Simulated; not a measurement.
# PdAu3 (Pm-3m): notebook

Runs on PdAu3. Level: PBEsol. Tasks: single point.

All numbers are computed with an electronic-structure code; they aren't measurements. Logs are shortened: lines on timing, memory, paths and dates and some standing lists are left out, and cuts for length are marked.

## (1) The crystal as given

The structure is cubic, space group Pm-3m (No. 221). The conventional cell has a = 4.071 Å, b = 4.071 Å, c = 4.071 Å, α = 90.00°, β = 90.00°, γ = 90.00°. Au (site symmetry 4/mmm) is surrounded by 8 Au at 2.88 Å and 4 Pd at 2.88 Å. Around Pd (site symmetry m-3m) lie 12 Au at 2.88 Å.

The cell comes from a database or a generator and needn't be the stable form of this composition.

## (2) Single point, PBEsol, 15.86 Å³/atom (volume scaled by 0.94)

File input.yaml:

```yaml
crystal:
  lattice:
    - [3.9879759526, 0.0, 0.0]
    - [0.0, 3.9879759526, 0.0]
    - [0.0, 0.0, 3.9879759526]
  atoms:
    - { symbol: Au, position: [0.5, 0.5, 0.0] }
    - { symbol: Au, position: [0.5, 0.0, 0.5] }
    - { symbol: Au, position: [0.0, 0.5, 0.5] }
    - { symbol: Pd, position: [0.0, 0.0, 0.0] }
kpoints:
  mp_grid: { grid: [7, 7, 7] }
scf:
  occupations: { method: fermi_dirac, width: 0.05 }
hamiltonian:
  xc: pbesol
  pseudopotentials: { kind: all_electron, lapw: { basis_error: 0.001 } }
output:
  forces: true
  stress: true
  eigenvalues: true
```

Potentials or basis: all-electron LAPW, scalar-relativistic.

Run with:

```bash
$ dft run input.yaml --threads 2 --pin off --max-ram 8192MiB --backend cpu --events-out ev --progress --plain --runs-dir out
```

What it wrote:

```text
Warning: RAYON_NUM_THREADS=2 ignored (pool sized by the plan → 2); use --threads N
LAPW: plane waves up to 8.282 Å⁻¹, error target 1.0e-3 eV per atom; small_component_spin mean_spin; Pd in spheres of 1.410 Å, 28 of its electrons in bands, Dirac shells []; Au in spheres of 1.410 Å, 43 of its electrons in bands, Dirac shells [] (how accurate: hamiltonian.pseudopotentials.lapw.basis_error, Limitations)
Engine: dft, aarch64-unknown-linux-gnu
Pseudopotentials: kind: all_electron
Pseudopotential: Au, LAPW, valence charge 43, lapw/all_electron/scalar/gaussian/Au, Koelling and Harmon's equation, gaussian nucleus
Pseudopotential: Pd, LAPW, valence charge 28, lapw/all_electron/scalar/gaussian/Pd, Koelling and Harmon's equation, gaussian nucleus
Functional definition: PBEsol
  exchange = pbesol_x
  correlation = pbesol_c
Crystal: 4 atoms, lattice volume = 63.425 Å³
Basis set: ecut = 261.3336077307724 eV, 619 PW (Γ), exchange–correlation at level 2
Bands: 95, of which v1, the nominal top of the filled ones, is band 79 counted from 1 (78 counted from 0)
Symmetry: 48 space group operations
Space group: Pm-3m (ITA 221), of the structure as read, at distance tolerance 4.0e-5 Å
k-points: 20 of 343
Non-local potential: Au, projectors of the file, none
Non-local potential: Pd, projectors of the file, none
Initial density: superposition of atomic densities (chi_scale 0.1, normalization cell, long waves kept (reshape's long-wave potential 0.00 eV rms))
Initial wavefunctions: plane waves of lowest kinetic energy (no species holds an atomic orbital)
Functional: x = pbesol(κ = 0.804, μ = 0.12345679012345678), c = pbesol(β = 0.046)
iter 1 solved again at ethr=1.50e-3 eV; its pass at ethr=1.00e-1 eV (dr2=2.35e0 eV) is discarded
SCF iter   1: F=—  HF=-1688491.070406 eV  |F-HF|=—  |Δ(HF+E_count)|=         —  Δρ=4.92e-2  dr2=2.35e0  ethr=1.50e-3  ⟨swp⟩=2.0  Hψ=11528  notcnv=0
preconditioner: auto → LDOS  [metal: Δε(μ)=0.023 eV  Ē_g=15.071 eV  σ=0.050 eV  W_gap=0.11  n_scr=32 (ndim 8)  ℏωp=30.6 eV  f_vac=0.027  D(μ)=3.86/eV (n_scr^D=32)  β→1.0]
iter 2 solved again at ethr=3.57e-5 eV; its pass at ethr=1.50e-3 eV (dr2=5.60e-2 eV) is discarded
SCF iter   2: F=—  HF=-1688490.741683 eV  |F-HF|=—  |Δ(HF+E_count)|=   3.29e-1  Δρ=1.27e-2  dr2=5.60e-2  ethr=3.57e-5  ⟨swp⟩=2.0  Hψ=9370  notcnv=0
preconditioner: auto → Resta (q_TF=auto, 3.173 Å⁻¹)  ε∞=4.6  [insulator: Δε(μ)=0.348 eV  Ē_g=16.080 eV  σ=0.050 eV  W_gap=0.70  n_scr=32 (ndim 8)  ℏωp=30.6 eV  f_vac=0.015  D(μ)=0.74/eV (n_scr^D=0)  ε∞_Penn≈4.6  β→0.5]
SCF iter   3: F=—  HF=-1688489.088402 eV  |F-HF|=—  |Δ(HF+E_count)|=    1.65e0  Δρ=1.56e-2  dr2=3.26e-1  ethr=3.57e-5  ⟨swp⟩=3.0  Hψ=6287  notcnv=0
SCF iter   4: F=—  HF=-1688488.811740 eV  |F-HF|=—  |Δ(HF+E_count)|=   2.77e-1  Δρ=8.97e-3  dr2=3.74e-2  ethr=3.57e-5  ⟨swp⟩=2.0  Hψ=5454  notcnv=0
SCF iter   5: F=—  HF=-1688488.814341 eV  |F-HF|=—  |Δ(HF+E_count)|=   2.60e-3  Δρ=4.36e-3  dr2=1.51e-2  ethr=2.38e-5  ⟨swp⟩=2.0  Hψ=5277  notcnv=0
SCF iter   6: F=—  HF=-1688488.813822 eV  |F-HF|=—  |Δ(HF+E_count)|=   5.19e-4  Δρ=1.22e-3  dr2=1.34e-3  ethr=9.63e-6  ⟨swp⟩=2.0  Hψ=5279  notcnv=0
SCF iter   7: F=—  HF=-1688488.813912 eV  |F-HF|=—  |Δ(HF+E_count)|=   9.07e-5  Δρ=3.59e-4  dr2=6.28e-5  ethr=8.54e-7  ⟨swp⟩=2.0  Hψ=5474  notcnv=0
SCF iter   8: F=—  HF=-1688488.813798 eV  |F-HF|=—  |Δ(HF+E_count)|=   1.14e-4  Δρ=1.85e-4  dr2=1.77e-5  ethr=4.00e-8  ⟨swp⟩=2.0  Hψ=5474  notcnv=0
SCF iter   9: F=—  HF=-1688488.813790 eV  |F-HF|=—  |Δ(HF+E_count)|=   8.43e-6  Δρ=2.98e-5  dr2=1.28e-6  ethr=1.12e-8  ⟨swp⟩=2.0  Hψ=5474  notcnv=0
SCF iter  10: F=—  HF=-1688488.813790 eV  |F-HF|=—  |Δ(HF+E_count)|=   3.98e-7  Δρ=9.67e-6  dr2=1.58e-7  ethr=8.13e-10  ⟨swp⟩=2.0  Hψ=5474  notcnv=0
SCF iter  11: F=-1688488.813789 eV  HF=-1688488.813789 eV  |F-HF|=9.31e-10  |Δ(HF+E_count)|=   7.19e-8  Δρ=1.23e-6  dr2=5.89e-10  ethr=1.01e-10  ⟨swp⟩=2.0  Hψ=5474  notcnv=0
SCF 1 converged in 11 iterations: F = -1688488.813789 eV  dr2 = 5.89e-10
SCF converged after 11 iterations
Free energy (F): -1688488.813789 eV
Harris-Foulkes:  -1688488.813789 eV  (|F-HF|=9.31e-10)
Internal energy: -1688488.806406 eV  (E = F + TS)
E sigma→0 (E₀):  -1688488.810097 eV
Entropy (-TS):   -0.007384 eV (-1.846 meV/atom)
Fermi energy:    25.068160 eV
--- Per-component energies (eV) ---
  E_band       = -14538.255527
  E_kinetic    = 1911129.623990
  E_xc         = -33172.310465
  E_electrostatic = -3566446.119930  (all electrons and nuclei)
  E_smearing   = -0.007384  (= −TS)
  E_closure    = 0.000000  (closes the sum)
  E_atoms      = -1688472.313316  (free atoms, spherical and without spin; not in F)
  Σ components = -1688488.813789   (vs F -1688488.813789, Δ=0.00e0)
  Basis errors (estimates in eV, not in F): energy 1.9e-4 per atom: plane waves 1.6e-4 (1.2e-4 summed), levels above the bands 3.7e-164, relativity 6.9e-9, radial functions 2.5e-5, core shells 2.9e-8; eigenvalues (radial functions only) 8.2e-7; not estimated: angular momenta, meshes, grids; target (lapw.basis_error) 1.0e-3; muffin-tin radii Pd 1.410 Å, Au 1.410 Å
--- Forces (eV/Å), atoms counted from 1 ---
  atom   1  Au    -0.00000000    -0.00000000    -0.00000000
  atom   2  Au    -0.00000000     0.00000000     0.00000000
  atom   3  Au     0.00000000     0.00000000     0.00000000
  atom   4  Pd    -0.00000000     0.00000000     0.00000000
  max |Σ_I F_I| component: 3.71e-30 eV/Å
--- Stress (GPa, compression-positive) ---
        6.024416       0.000000       0.000000
        0.000000       6.024416       0.000000
        0.000000       0.000000       6.024416
  P = ⅓ Tr σ = 6.0244 GPa (60.244 kbar)
--- Band table (eV; the first three rows and the last of 20) ---
  k-point 0: bands = ["-298.8221", "-298.8221", "-298.8221", "-298.8099", "-298.8099", "-297.3008", "-297.3008", "-297.3008", "-297.3008", "-297.3008", "-297.3008", "-297.2907", "-297.2907", "-297.2907", "-297.2894", "-297.2894", "-297.2894", "-297.2785", "-297.2785", "-297.2785", "-80.2314", "-80.2141", "-80.2141", "-58.5223", "-53.2681", "-53.2674", "-53.2674", "-53.2608", "-53.2608", "-53.2608", "-53.2608", "-53.2608", "-53.2608", "-53.2590", "-53.2590", "-53.2590", "-53.2564", "-53.2564", "-53.2564", "-53.2449", "-53.2449", "-53.2449", "-53.2446", "-53.2446", "-53.2446", "-31.7328", "-31.7328", "-31.7328", "-31.5949", "-31.5949", "-31.5949", "-31.5352", "-31.5352", "-31.5352", "-24.3039", "-24.3039", "-24.3039", "15.5195", "18.0212", "18.4311", "18.4311", "18.5529", "18.5529", "18.5529", "20.9820", "20.9820", "20.9820", "22.5219", "22.5219", "23.5615", "23.9349", "23.9349", "23.9349", "24.3771", "24.3771", "24.8675", "24.8675", "24.8675", "26.7452", "26.7452", "26.7452", "31.9776", "31.9776", "34.3826", "36.0829", "36.0829", "36.0829", "36.2756", "36.2756", "36.2756", "40.3252", "43.5346", "43.5346", "44.5438", "44.7157"]
  k-point 1: bands = ["-298.8221", "-298.8221", "-298.8221", "-298.8099", "-298.8099", "-297.3008", "-297.3008", "-297.3008", "-297.3008", "-297.3008", "-297.3008", "-297.2907", "-297.2907", "-297.2907", "-297.2894", "-297.2894", "-297.2894", "-297.2785", "-297.2785", "-297.2785", "-80.2306", "-80.2148", "-80.2141", "-58.5223", "-53.2681", "-53.2674", "-53.2674", "-53.2608", "-53.2608", "-53.2608", "-53.2608", "-53.2608", "-53.2608", "-53.2590", "-53.2590", "-53.2590", "-53.2564", "-53.2564", "-53.2564", "-53.2449", "-53.2448", "-53.2448", "-53.2446", "-53.2446", "-53.2446", "-31.7275", "-31.7275", "-31.7234", "-31.5963", "-31.5963", "-31.5951", "-31.5451", "-31.5391", "-31.5391", "-24.3048", "-24.3041", "-24.3041", "15.7652", "18.1661", "18.5223", "18.6148", "18.6374", "18.6943", "18.6943", "20.8566", "21.0755", "21.0755", "22.3605", "22.5618", "23.2898", "23.2898", "23.3857", "23.9354", "24.1588", "24.2811", "24.4200", "24.4200", "24.8659", "25.4892", "27.7741", "27.7741", "31.7174", "32.7994", "34.9933", "35.8175", "35.8175", "35.8857", "36.1510", "36.7169", "36.7169", "40.6383", "43.5464", "43.9442", "44.6035", "44.6091"]
  k-point 2: bands = ["-298.8221", "-298.8221", "-298.8221", "-298.8099", "-298.8099", "-297.3008", "-297.3008", "-297.3008", "-297.3008", "-297.3008", "-297.3008", "-297.2907", "-297.2907", "-297.2907", "-297.2894", "-297.2894", "-297.2894", "-297.2785", "-297.2785", "-297.2785", "-80.2286", "-80.2169", "-80.2141", "-58.5223", "-53.2680", "-53.2675", "-53.2674", "-53.2608", "-53.2608", "-53.2608", "-53.2607", "-53.2607", "-53.2607", "-53.2591", "-53.2590", "-53.2590", "-53.2564", "-53.2564", "-53.2564", "-53.2449", "-53.2448", "-53.2448", "-53.2446", "-53.2446", "-53.2446", "-31.7140", "-31.7140", "-31.6972", "-31.6012", "-31.6012", "-31.5958", "-31.5726", "-31.5477", "-31.5477", "-24.3068", "-24.3046", "-24.3046", "16.4589", "18.5186", "18.7420", "18.8694", "19.1128", "19.1130", "19.1130", "20.5343", "21.2862", "21.2862", "21.9346", "22.1350", "22.1350", "22.6245", "22.9047", "23.0668", "23.7759", "23.7759", "23.9363", "24.0705", "24.0763", "24.8625", "29.5575", "29.5575", "31.2055", "32.7858", "34.8269", "34.8269", "35.5847", "35.8807", "37.8609", "38.1244", "38.1244", "41.4969", "42.9173", "43.2641", "43.9538", "43.9538"]
  k-point 19: bands = ["-298.8221", "-298.8221", "-298.8221", "-298.8099", "-298.8099", "-297.3008", "-297.3008", "-297.3008", "-297.3008", "-297.3008", "-297.3008", "-297.2907", "-297.2907", "-297.2907", "-297.2894", "-297.2894", "-297.2894", "-297.2785", "-297.2785", "-297.2785", "-80.2204", "-80.2195", "-80.2195", "-58.5222", "-53.2677", "-53.2676", "-53.2676", "-53.2613", "-53.2613", "-53.2613", "-53.2602", "-53.2602", "-53.2601", "-53.2597", "-53.2597", "-53.2582", "-53.2568", "-53.2562", "-53.2562", "-53.2449", "-53.2449", "-53.2449", "-53.2446", "-53.2446", "-53.2446", "-31.8036", "-31.6897", "-31.6891", "-31.6891", "-31.5682", "-31.5682", "-31.5309", "-31.5309", "-31.5304", "-24.3056", "-24.3052", "-24.3052", "17.9631", "18.1090", "18.1090", "18.4665", "20.4282", "20.4282", "20.5840", "20.7876", "20.9904", "20.9904", "21.4158", "21.4158", "22.9244", "22.9244", "23.0386", "23.5929", "23.8973", "24.0955", "24.0955", "24.3409", "24.3409", "25.4727", "25.5994", "25.5994", "29.3151", "29.3151", "30.0719", "32.0788", "39.8018", "39.9779", "40.0073", "40.0073", "42.8539", "42.8539", "43.2379", "43.2379", "43.2882", "43.4139"]
```

Run time: 26 s. Hardware: 2 threads of Arm Neoverse V2, shared host; peak memory 0.57 GiB.

What came out:

| Property | Result |
| --- | --- |
| Free energy | -1688488.8138 eV |
| Pressure | 6.0 GPa |
| Band gap on the k mesh | none (metal or under the smearing width) |

## (3) Single point, PBEsol, 16.19 Å³/atom (volume scaled by 0.96)

input.yaml: that of step 2 with these lines changed.

```diff
@@ -2,5 +2,5 @@
   lattice:
-    - [3.9879759526, 0.0, 0.0]
-    - [0.0, 3.9879759526, 0.0]
-    - [0.0, 0.0, 3.9879759526]
+    - [4.0160612156, 0.0, 0.0]
+    - [0.0, 4.0160612156, 0.0]
+    - [0.0, 0.0, 4.0160612156]
   atoms:
```

Potentials or basis: all-electron LAPW, scalar-relativistic.

Run with:

```bash
$ dft run input.yaml --threads 2 --pin off --max-ram 8192MiB --backend cpu --events-out ev --progress --plain --runs-dir out
```

It took 26 s on 2 threads of Arm Neoverse V2, shared host; peak memory 0.58 GiB.

The run converged. Its results:

- Free energy: -1688488.8460 eV
- Pressure: 1.7 GPa
- Band gap on the k mesh: none (metal or under the smearing width)

## (4) Single point, PBEsol, 16.53 Å³/atom (volume scaled by 0.98)

input.yaml: that of step 3 with these lines changed.

```diff
@@ -2,5 +2,5 @@
   lattice:
-    - [4.0160612156, 0.0, 0.0]
-    - [0.0, 4.0160612156, 0.0]
-    - [0.0, 0.0, 4.0160612156]
+    - [4.0437590648, 0.0, 0.0]
+    - [0.0, 4.0437590648, 0.0]
+    - [0.0, 0.0, 4.0437590648]
   atoms:
```

Run with:

```bash
$ dft run input.yaml --threads 2 --pin off --max-ram 8192MiB --backend cpu --events-out ev --progress --plain --runs-dir out
```

It took 26 s on 2 threads of Arm Neoverse V2, shared host; peak memory 0.58 GiB.

It converged, with:

```
Free energy            : -1688488.8443 eV
Pressure               : -2.0 GPa
Band gap on the k mesh : none (metal or under the smearing width)
```

## (5) Single point, PBEsol, 16.87 Å³/atom

input.yaml: that of step 4 with these lines changed.

```diff
@@ -2,5 +2,5 @@
   lattice:
-    - [4.0437590648, 0.0, 0.0]
-    - [0.0, 4.0437590648, 0.0]
-    - [0.0, 0.0, 4.0437590648]
+    - [4.07108259, 0.0, 0.0]
+    - [0.0, 4.07108259, 0.0]
+    - [0.0, 0.0, 4.07108259]
   atoms:
```

Run with:

```bash
$ dft run input.yaml --threads 2 --pin off --max-ram 8192MiB --backend cpu --events-out ev --progress --plain --runs-dir out
```

Wall time 24 s (2 threads of Arm Neoverse V2, shared host); peak memory 0.56 GiB.

Results (log left out):

```
Free energy            : -1688488.8131 eV
Pressure               : -5.3 GPa
Band gap on the k mesh : none (metal or under the smearing width)
```

## (6) Single point, PBEsol, 17.21 Å³/atom (volume scaled by 1.02)

input.yaml: that of step 5 with these lines changed.

```diff
@@ -2,5 +2,5 @@
   lattice:
-    - [4.07108259, 0.0, 0.0]
-    - [0.0, 4.07108259, 0.0]
-    - [0.0, 0.0, 4.07108259]
+    - [4.0980441876, 0.0, 0.0]
+    - [0.0, 4.0980441876, 0.0]
+    - [0.0, 0.0, 4.0980441876]
   atoms:
```

Potentials or basis: all-electron LAPW, scalar-relativistic.

Run with:

```bash
$ dft run input.yaml --threads 2 --pin off --max-ram 8192MiB --backend cpu --events-out ev --progress --plain --runs-dir out
```

It took 26 s on 2 threads of Arm Neoverse V2, shared host; peak memory 0.56 GiB.

Results (log left out):

* Free energy: -1688488.7562 eV
* Pressure: -8.1 GPa
* Band gap on the k mesh: none (metal or under the smearing width)

## (7) Single point, PBEsol, 17.54 Å³/atom (volume scaled by 1.04)

input.yaml: that of step 6 with these lines changed.

```diff
@@ -2,5 +2,5 @@
   lattice:
-    - [4.0980441876, 0.0, 0.0]
-    - [0.0, 4.0980441876, 0.0]
-    - [0.0, 0.0, 4.0980441876]
+    - [4.1246556098, 0.0, 0.0]
+    - [0.0, 4.1246556098, 0.0]
+    - [0.0, 0.0, 4.1246556098]
   atoms:
```

Run with:

```bash
$ dft run input.yaml --threads 2 --pin off --max-ram 8192MiB --backend cpu --events-out ev --progress --plain --runs-dir out
```

Run time: 26 s. Hardware: 2 threads of Arm Neoverse V2, shared host; peak memory 0.56 GiB.

It converged, with:

```
Free energy            : -1688488.6771 eV
Pressure               : -10.6 GPa
Band gap on the k mesh : none (metal or under the smearing width)
```

## (8) Single point, PBEsol, 17.88 Å³/atom (volume scaled by 1.06)

input.yaml: that of step 7 with these lines changed.

```diff
@@ -2,5 +2,5 @@
   lattice:
-    - [4.1246556098, 0.0, 0.0]
-    - [0.0, 4.1246556098, 0.0]
-    - [0.0, 0.0, 4.1246556098]
+    - [4.1509280099, 0.0, 0.0]
+    - [0.0, 4.1509280099, 0.0]
+    - [0.0, 0.0, 4.1509280099]
   atoms:
```

Run with:

```bash
$ dft run input.yaml --threads 2 --pin off --max-ram 8192MiB --backend cpu --events-out ev --progress --plain --runs-dir out
```

Wall time 25 s (2 threads of Arm Neoverse V2, shared host); peak memory 0.57 GiB.

Results (log left out):

```yaml
Free_energy: -1688488.5786 eV
Pressure: -12.7 GPa
Band_gap_on_the_k_mesh: none (metal or under the smearing width)
```

## (9) For comparison

An earlier run on the cell as given: functional PBEsol; potentials or basis all-electron LAPW, scalar-relativistic; cutoff 249 eV (chosen from the basis error); basis error allowed 0.001 eV/atom; k mesh 7 × 7 × 7; occupations fermi-dirac, width 0.05 eV; no spin polarisation.

* Pressure: -5.3 GPa
* Band gap on the k mesh: none (metal or under the smearing width)
